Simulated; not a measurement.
## Quadrupolar parameters in InH3O3

The cell is a computed structure from the Materials Project (it need not be an observed phase).

```xyz
28
Lattice="5.6089 3.2383 2.3138 -5.6089 3.2383 2.3138 0.0000 -6.4766 2.3138" Properties=species:S:1:pos:R:3 pbc="T T T"
In    0.0000   -3.2383    1.1569
In    0.0000    0.0000    3.4707
In    2.8045    1.6192    1.1569
In   -2.8045    1.6192    1.1569
H     1.5530   -2.0175    2.8999
H    -1.5530    2.0175    4.0414
H    -3.6050    2.3577    3.5636
H     3.6050   -2.3577    3.3777
H    -3.8443   -1.9431    3.3777
H     3.8443    1.9431    3.5636
H     2.5237    0.3362    4.0414
H    -2.5237   -0.3362    2.8999
H    -0.9707   -2.3537    4.0414
H     0.9707    2.3537    2.8999
H     0.2394    4.3008    3.3777
H    -0.2394   -4.3008    3.5636
O     0.8968   -1.5953    2.2920
O    -0.8968    1.5953    4.6493
O    -2.8760    2.7542    3.0177
O     2.8760   -2.7542    3.9237
O    -3.8232   -1.1136    3.9237
O     3.8232    1.1136    3.0177
O     1.8299   -0.0210    4.6493
O    -1.8299    0.0210    2.2920
O    -0.9332   -1.5742    4.6493
O     0.9332    1.5742    2.2920
O     0.9472    3.8678    3.9237
O    -0.9472   -3.8678    3.0177
```

Atom numbers follow the list; atoms alike are taken as one site, whose name carries the number of the first.

All values are calculated (DFT, r2SCAN, plane waves and PAW, scalar-relativistic, 500 eV cutoff, Γ-centred 4×4×4 k-points, Fermi–Dirac smearing 0.02 eV), not measured.

V_zz is the principal component of the electric field gradient with the largest magnitude, η = (V_xx − V_yy)/V_zz and C_Q = eQV_zz/h. Directions are in the Cartesian axes of the cell vectors above, for the atom listed; none is given where the gradient is under 0.02 or η is above 0.95.

Question: What field gradients does the calculation give at each kind of site?

Answer: 

| site | first atom | first shell | V_zz (10²¹ V/m²) | η | direction of V_zz (x, y, z) |
| --- | --- | --- | --- | --- | --- |
| In1 | 1 | 6 O at 2.15–2.19 Å | 3.11 | 0.53 | 0.32 0.94 0.12 |
| In2 | 2 | 6 O at 2.18 Å | 5.87 | 0.00 | 0.00 0.00 1.00 |
| H5 | 5 | 1 O at 0.99 Å; also 1 O at 1.83 Å | 3.17 | 0.06 | 0.66 -0.43 0.62 |
| H7 | 7 | 1 O at 0.99 Å; also 1 O at 1.68 Å | 2.94 | 0.07 | 0.74 0.40 -0.55 |
| O17 | 17 | 1 H at 0.99 Å, 2 In at 2.18–2.19 Å; also 1 H at 1.68 Å | 8.90 | 0.87 | 0.70 -0.43 0.58 |
| O19 | 19 | 1 H at 0.99 Å, 2 In at 2.15–2.18 Å; also 1 H at 1.83 Å | -8.10 | 0.88 | 0.72 -0.39 0.58 |

An axis of threefold or higher order runs through In2, so V_zz lies along it and η is zero. At H5 and H7 V_zz points along its bond to O (within 1°) in each case.

Without spin–orbit coupling (the program notes it for In) the gradients can shift by some per cent, and by up to a factor of two, as the program warns.

Hardware: 1 thread of Intel Xeon Platinum 8375C CPU @ 2.90GHz (Ice Lake) (x86_64; 2 cores open to the job, memory cap 2.5 GiB, no GPU), a shared host with a load of 0.1 a core. Wall time 50 s, CPU time 50 s, peak memory 1.4 GiB.
